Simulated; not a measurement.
# Al2O3: single points about a listed cell, part 2 of 2

Aim: see how energy, forces, stress and gap of Al2O3 answer to random distortions, further strains and shifts. Nothing is relaxed unless a step says so.

DFT PBE, scalar-relativistic, plane waves, PAW. The steps go on from the part before.

### Step 5. Changed: mixing.algorithm broyden, mixing.beta 0.2

Input file input.yaml:

```yaml
crystal:
  lattice:
    - [3.3055497298, 0.0, -0.0084290618]
    - [0.0, 12.3956623721, 0.0]
    - [-1.4741284131, 0.0, 5.1791259708]
  atoms:
    - { symbol: Al, position: [0.5860069991, 0.8362180527, 0.1589079148] }
    - { symbol: Al, position: [0.8124231557, 0.5648034369, 0.1712069719] }
    - { symbol: Al, position: [0.1802417079, 0.0667137256, 0.3234957377] }
    - { symbol: Al, position: [0.4224066872, 0.3358840918, 0.3466255274] }
    - { symbol: Al, position: [0.5860069991, 0.6637819473, 0.6589079148] }
    - { symbol: Al, position: [0.8124231557, 0.9351965631, 0.6712069719] }
    - { symbol: Al, position: [0.1802417079, 0.4332862744, 0.8234957377] }
    - { symbol: Al, position: [0.4224066872, 0.1641159082, 0.8466255274] }
    - { symbol: O, position: [0.017343936, 0.8714437393, 0.0032977574] }
    - { symbol: O, position: [0.5971732608, 0.692730841, 0.0057064105] }
    - { symbol: O, position: [0.684831924, 0.9934176213, 0.3162435042] }
    - { symbol: O, position: [0.3210676781, 0.4931032041, 0.1915241034] }
    - { symbol: O, position: [0.9764628305, 0.3731188325, 0.4904608788] }
    - { symbol: O, position: [0.4020418206, 0.1963790387, 0.492531194] }
    - { symbol: O, position: [0.5971732608, 0.807269159, 0.5057064105] }
    - { symbol: O, position: [0.017343936, 0.6285562607, 0.5032977574] }
    - { symbol: O, position: [0.684831924, 0.5065823787, 0.8162435042] }
    - { symbol: O, position: [0.3210676781, 0.0068967959, 0.6915241034] }
    - { symbol: O, position: [0.4020418206, 0.3036209613, 0.992531194] }
    - { symbol: O, position: [0.9764628305, 0.1268811675, 0.9904608788] }
basis:
  ecutwfc: 420
kpoints:
  mp_grid: { grid: [8, 2, 6] }
hamiltonian:
  xc: pbe
scf:
  occupations: { method: gaussian, width: 0.02 }
  mixing: { algorithm: broyden, beta: 0.2 }
output:
  forces: true
  eigenvalues: true
  stress: true
```

The run is started by

```sh
$ dft run input.yaml --threads 4 --pin off --max-ram 7168MiB --backend cpu --events-out ev --progress --plain --runs-dir out
```

The program printed:

```text
Warning: RAYON_NUM_THREADS=4 ignored (pool sized by the plan → 4); use --threads N
Engine: dft, aarch64-unknown-linux-gnu
Pseudopotentials: kind: paw
Pseudopotential: Al, paw, valence charge 3, recommended cutoff 420 eV (normal), Al.paw
Pseudopotential: O, paw, valence charge 6, recommended cutoff 420 eV (normal), O.paw
Functional definition: PBE
  parameter kappa = 0.804
  parameter beta = 0.06672455060314922
  exchange = pbe_x(kappa = kappa, mu = beta*pi^2/3)
  correlation = pbe_c(beta = beta)
Crystal: 20 atoms, lattice volume = 212.058 Å³
Basis set: ecut = 420 eV, 4145 PW (Γ), exchange–correlation on 48×180×72 points (8 copies of the dense FFT grid, shifted against one another)
Bands: 68, of which v1, the nominal top of the filled ones, is band 48 counted from 1 (47 counted from 0)
Symmetry: 2 space group operations
Space group: Pc (ITA 7), of the structure as read, at distance tolerance 6.0e-5 Å
k-points: 52 of 96 (time reversal used)
Non-local potential: Al, projectors of the file, l = 0: 2, l = 1: 2, l = 2: 1
Non-local potential: O, projectors of the file, l = 0: 2, l = 1: 2, l = 2: 1
PAW form: soft (Blöchl's): semilocal exchange-correlation on the pseudo side does not see the compensation charge
PAW one-centre angular grid: Al, 110 points (default); XC on 64 Gauss nodes
PAW one-centre angular grid: O, 110 points (default); XC on 64 Gauss nodes
Initial density: superposition of atomic densities (neutral atoms: chi_scale 0, normalization atom), corrected by the library's trained network
Initial wavefunctions: pseudopotential atomic-orbital guess
Functional: x = pbe(κ = 0.804, μ = 0.2195149727645171), c = pbe(β = 0.06672455060314922)
SCF iter   1: F=—  HF=-11136.906913 eV  |F-HF|=—  |Δ(HF+E_count)|=         —  Δρ=2.10e-3  dr2=7.33e-3  ethr=1.77e-3  ⟨swp⟩=6.7  Hψ=16377  notcnv=0  defer=212
preconditioner: auto → Resta (q_TF=auto, 2.391 Å⁻¹)  ε∞=3.7  [insulator: Δε(μ)=3.579 eV  Ē_g=15.257 eV  σ=0.020 eV  W_gap=1.00  n_scr=46 (ndim 8)  ℏωp=25.0 eV  f_vac=0.000  D(μ)=0.00/eV (n_scr^D=0)  ε∞_Penn≈3.7]
SCF iter   2: F=—  HF=-11136.907879 eV  |F-HF|=—  |Δ(HF+E_count)|=   9.66e-4  Δρ=1.65e-3  dr2=4.31e-3  ethr=7.64e-6  ⟨swp⟩=2.0  Hψ=6664  notcnv=0  defer=620  κ⁻¹=1.0e0(r=1)
SCF iter   3: F=—  HF=-11136.909535 eV  |F-HF|=—  |Δ(HF+E_count)|=   1.66e-3  Δρ=8.72e-4  dr2=1.17e-3  ethr=4.49e-6  ⟨swp⟩=2.9  Hψ=4843  notcnv=0  defer=90  κ⁻¹=7.3e-2(r=2)
automatic band count: iteration 3 solves 57 bands in place of 68: the levels show a gap, and the empty bands left out lie too high to hold charge; the band table lists the bands solved (type scf.n_extra_bands for more)
SCF iter   4: F=—  HF=-11136.910131 eV  |F-HF|=—  |Δ(HF+E_count)|=   5.97e-4  Δρ=4.10e-4  dr2=2.80e-4  ethr=1.22e-6  ⟨swp⟩=2.1  Hψ=4666  notcnv=0  defer=90  κ⁻¹=2.6e-2(r=3)
SCF iter   5: F=—  HF=-11136.910211 eV  |F-HF|=—  |Δ(HF+E_count)|=   7.99e-5  Δρ=1.51e-4  dr2=3.15e-5  ethr=2.91e-7  ⟨swp⟩=2.0  Hψ=4663  notcnv=0  defer=90  κ⁻¹=1.9e-4(r=4)
SCF iter   6: F=—  HF=-11136.910294 eV  |F-HF|=—  |Δ(HF+E_count)|=   8.32e-5  Δρ=3.97e-5  dr2=1.98e-6  ethr=3.28e-8  ⟨swp⟩=2.0  Hψ=4663  notcnv=0  defer=90  κ⁻¹=3.9e-6(r=5)
SCF iter   7: F=—  HF=-11136.910294 eV  |F-HF|=—  |Δ(HF+E_count)|=   1.05e-8  Δρ=2.64e-5  dr2=9.03e-7  ethr=2.06e-9  ⟨swp⟩=2.5  Hψ=4296  notcnv=0  defer=90  κ⁻¹=2.4e-6(r=6)
SCF iter   8: F=—  HF=-11136.910295 eV  |F-HF|=—  |Δ(HF+E_count)|=   7.97e-7  Δρ=1.50e-5  dr2=2.68e-7  ethr=9.40e-10  ⟨swp⟩=2.0  Hψ=4935  notcnv=0  defer=90  κ⁻¹=1.2e-6(r=7)
SCF iter   9: F=-11136.910295 eV  HF=-11136.910295 eV  |F-HF|=1.14e-8  |Δ(HF+E_count)|=   5.78e-8  Δρ=3.82e-6  dr2=1.15e-8  ethr=1.04e-10  ⟨swp⟩=9.8  Hψ=11919  notcnv=0
SCF 1 converged in 9 iterations: F = -11136.910295 eV  dr2 = 1.15e-8
SCF converged after 9 iterations
Stability not checked: this state was not tested for a lower state beside it, because the mixer in use, unlike msr1, does not test its closes by its own steps (another_mixer; see scf.mixing.algorithm and scf.lower_state_search)
Free energy (F): -11136.910295 eV
Harris-Foulkes:  -11136.910295 eV  (|F-HF|=1.14e-8)
Internal energy: -11136.910295 eV  (E = F + TS)
E sigma→0 (E₀):  -11136.910295 eV
Fermi energy:    7.349161 eV
--- Per-component energies (eV) ---
  E_band       = -78.150389
  E_kinetic    = 2317.652372
  E_local      = -4610.673438  (includes V_loc(G=0)·N_el)
  E_nonlocal   = 644.175081
  E_hartree    = 1702.299813
  E_xc         = -1212.364570
  E_vxc        = -1374.085488  (∫ρ·V_xc dr)
  E_paw        = -5637.113540  (= ΣΔE_a)
  E_vpaw       = -459.846998  (= ΣTr[D̂ρ^β])
  E_aug_tail   = 0.030021  (compensation charges beyond the density's cutoff)
  E_ewald      = -4340.916034
  E_smearing   = -0.000000  (= −TS)
  E_closure    = -0.000000  (closes the sum)
  Σ components = -11136.910295   (vs F -11136.910295, Δ=0.00e0)
--- Forces (eV/Å), atoms counted from 1 ---
  atom   1  Al    -0.24132319    -0.64471458    -0.24079431
  atom   2  Al    -0.08344481     0.62045887     0.71415554
  atom   3  Al     0.36988051     0.56123638    -0.11011051
  atom   4  Al    -0.07797541    -0.43416483    -0.47368858
  atom   5  Al    -0.24132319     0.64471458    -0.24079431
  atom   6  Al    -0.08344481    -0.62045887     0.71415554
  atom   7  Al     0.36988051    -0.56123638    -0.11011051
  atom   8  Al    -0.07797541     0.43416483    -0.47368858
  atom   9  O      0.06186429     0.46070664     0.12678568
  atom  10  O      0.24682939    -0.06106967    -0.33420921
  atom  11  O     -0.66445374     0.24132378    -0.16903989
  atom  12  O      0.46636785    -0.16462204    -0.32471803
  atom  13  O      0.25700603     0.42012124     0.43471377
  atom  14  O     -0.33475900    -0.72055555     0.37691856
  atom  15  O      0.24682939     0.06106967    -0.33420921
  atom  16  O      0.06186429    -0.46070664     0.12678568
  atom  17  O     -0.66445374    -0.24132378    -0.16903989
  atom  18  O      0.46636785     0.16462204    -0.32471803
  atom  19  O     -0.33475900     0.72055555     0.37691856
  atom  20  O      0.25700603    -0.42012124     0.43471377
  max |Σ_I F_I| component: 2.60e-5 eV/Å
--- Stress (GPa, compression-positive) ---
      -14.000652       0.000000       1.430446
        0.000000     -11.896265      -0.000000
        1.430444      -0.000000     -13.213027
  P = ⅓ Tr σ = -13.0366 GPa (-130.366 kbar)
--- Band table (eV; the first three rows and the last of 52) ---
  k-point 0: bands = ["-13.1594", "-13.0386", "-12.0696", "-11.5675", "-11.5585", "-11.3474", "-11.3418", "-11.2205", "-10.8939", "-10.7979", "-10.7351", "-10.6111", "-0.2235", "0.1276", "0.1741", "0.4847", "0.6621", "0.6992", "0.9146", "1.3383", "1.3680", "1.5112", "1.7204", "2.1103", "2.1257", "2.4120", "2.6767", "2.7406", "2.8646", "3.0578", "3.1433", "3.2294", "3.3508", "3.5914", "3.6402", "3.9141", "3.9353", "4.0290", "4.1692", "4.4643", "4.5728", "4.6039", "4.8669", "5.1464", "5.2926", "5.3072", "5.4250", "5.5633", "9.1351", "10.9454", "10.9780", "12.1796", "13.0114", "13.1100", "13.3115", "13.5187", "13.5499"]
  k-point 1: bands = ["-13.1023", "-12.9896", "-12.0334", "-11.7158", "-11.6735", "-11.3927", "-11.3097", "-11.1235", "-10.9051", "-10.7843", "-10.7374", "-10.6207", "-0.1666", "-0.0483", "0.2884", "0.5492", "0.8635", "0.9607", "1.0381", "1.1809", "1.4275", "1.4996", "1.7324", "2.1538", "2.2627", "2.3838", "2.6229", "2.6834", "2.7970", "2.9403", "3.0521", "3.3156", "3.4988", "3.5044", "3.5845", "3.6181", "3.8166", "4.0339", "4.1454", "4.2048", "4.4590", "4.8422", "4.9197", "5.1069", "5.2527", "5.2879", "5.4233", "5.5521", "9.5538", "11.1520", "11.1585", "12.2485", "12.9308", "12.9391", "13.1971", "13.3763", "13.4495"]
  k-point 2: bands = ["-12.9532", "-12.8713", "-12.0377", "-11.9996", "-11.7681", "-11.4608", "-11.2257", "-11.1009", "-10.9188", "-10.8240", "-10.7001", "-10.6211", "-0.2041", "-0.1611", "0.6419", "0.8134", "1.0518", "1.2581", "1.2649", "1.3825", "1.4022", "1.5317", "1.9317", "2.0046", "2.3677", "2.4242", "2.4934", "2.5259", "2.7685", "2.7957", "2.9008", "3.1294", "3.3422", "3.3758", "3.4356", "3.4808", "3.6619", "3.8638", "3.9144", "3.9753", "4.6040", "4.8934", "4.9002", "5.0389", "5.3078", "5.3259", "5.4742", "5.5209", "10.4874", "11.6454", "11.6637", "12.3329", "12.5344", "12.8166", "12.8542", "13.0972", "13.1580"]
  k-point 51: bands = ["-12.0959", "-12.0959", "-11.8312", "-11.8312", "-11.4434", "-11.4434", "-11.2218", "-11.2218", "-10.8112", "-10.8112", "-10.6661", "-10.6661", "-0.7220", "-0.7220", "-0.4907", "-0.4907", "-0.0289", "-0.0289", "0.4001", "0.4001", "1.3868", "1.3868", "1.5457", "1.5457", "2.0359", "2.0359", "2.3090", "2.3090", "2.7862", "2.7862", "2.9552", "2.9552", "3.4762", "3.4762", "3.5732", "3.5732", "3.8452", "3.8452", "4.1248", "4.1248", "4.2104", "4.2104", "4.4811", "4.4811", "5.1108", "5.1108", "5.3511", "5.3511", "12.7548", "12.7548", "13.1983", "13.1983", "13.5745", "13.5745", "13.8585", "13.8585", "14.1895"]
```

Run time: 14 s. Hardware: 4 threads of Arm Neoverse V2, shared host; peak memory 0.88 GiB.

| run | ending | energy change | pressure (GPa) | gap (eV) | force (eV/Å) | cycles | time |
| --- | --- | --- | --- | --- | --- | --- | --- |
| step 4 | converged | 0 | -13.0 | 3.57 | 0.95 | 6 | 12 s |
| variant | converged | 0.0 meV/atom | -13.0 | 3.57 | 0.95 | 9 | 14 s |

With the changed mixing the energy agrees within 0.5 meV/atom. Cost: 9 SCF cycles against 6.

### Step 6. Summary of results

The summary covers parts 1 to 2.

| step | case | energy (meV/atom) | pressure (GPa) | largest force (eV/Å) | gap on the mesh (eV) |
| --- | --- | --- | --- | --- | --- |
|  | listed cell, run earlier | 0 | 7.0 | 0.14 | 4.46 |
| 2 | a change within the space group | +85.0 | 0.4 | 3.19 | 3.79 |
| 3 | random moves and strain, cell strained | +303.9 | 41.9 | 7.17 | 3.58 |
| 4 | a change within a subgroup | +37.2 | -13.0 | 0.95 | 3.57 |

Energies are counted from the listed cell, with the smearing taken to zero. 

In words: At the listed geometry the pressure is 7.0 GPa and the largest force 0.14 eV/Å: not this functional's equilibrium. The comparable points lie above the listed cell. The costliest is step 3, at 304 meV/atom. Among the distorted cells of the listed formula and level the largest force, 7.17 eV/Å, acts on O16 in step 3. Among the distorted cells of the listed formula and level the gap runs from 3.57 eV to 3.79 eV.

The gaps are Kohn-Sham values of a semilocal functional, not quasiparticle or optical gaps. Such gaps usually fall short of the measured ones.
